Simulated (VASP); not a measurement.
Input of a VASP 6.6.1 run:

INCAR

```
SYSTEM = BiF3
  PREC = Accurate
  ENCUT = 520
  EDIFF = 1E-6
  ISMEAR = 0
  SIGMA = 0.02
  LREAL = .False.
  LASPH = .True.
  NELM = 60
  ALGO = Fast
  ISIF = 2
  LWAVE = .False.
  LCHARG = .False.
  GGA = PS
  NBANDS = 26
```

Contents of KPOINTS:

```
Automatic mesh
0
Gamma
  8 8 8
  0 0 0
```

The input POSCAR:

```
BiF3
1.0
   -0.0677169365      2.9950498100      2.9962068700
    3.0785316890     -0.0678615690      2.9963515025
    3.0305426255      2.9472053790     -0.0198725055
Bi F
1 3
Direct
   -0.0334468394     -0.0280054621      0.0374708312
    0.4946882616      0.5173284013      0.4795602648
    0.3076668453      0.2358468878      0.2436355937
    0.7310917325      0.7748301730      0.7393333103
```

Potentials or basis: VASP PAW PBE potentials, release 64 (Bi_d, F).

The run is started by

```bash
$ cat potpaw_PBE.64/Bi_d/POTCAR potpaw_PBE.64/F/POTCAR > POTCAR
$ mpirun -np 1 vasp_std > vasp.out
```

(1) What does it give for the band gap on the k mesh?

(2) Predict the largest force.

## Answers

(1) 3.06 eV, indirect (least direct gap 3.24 eV).

(2) 1.114 eV/Å.

Caveat: the potentials were made for another functional, which shifts forces and pressure; spin-orbit coupling is left out, which as a rule narrows the gap of such compounds by several tenths of an eV.

Timing: the PBEsol single point behind this (4 atoms in its input) took 4.9 min on one MPI rank of Intel Xeon Platinum 8259CL (Skylake/Cascade Lake). The host was shared with other jobs.
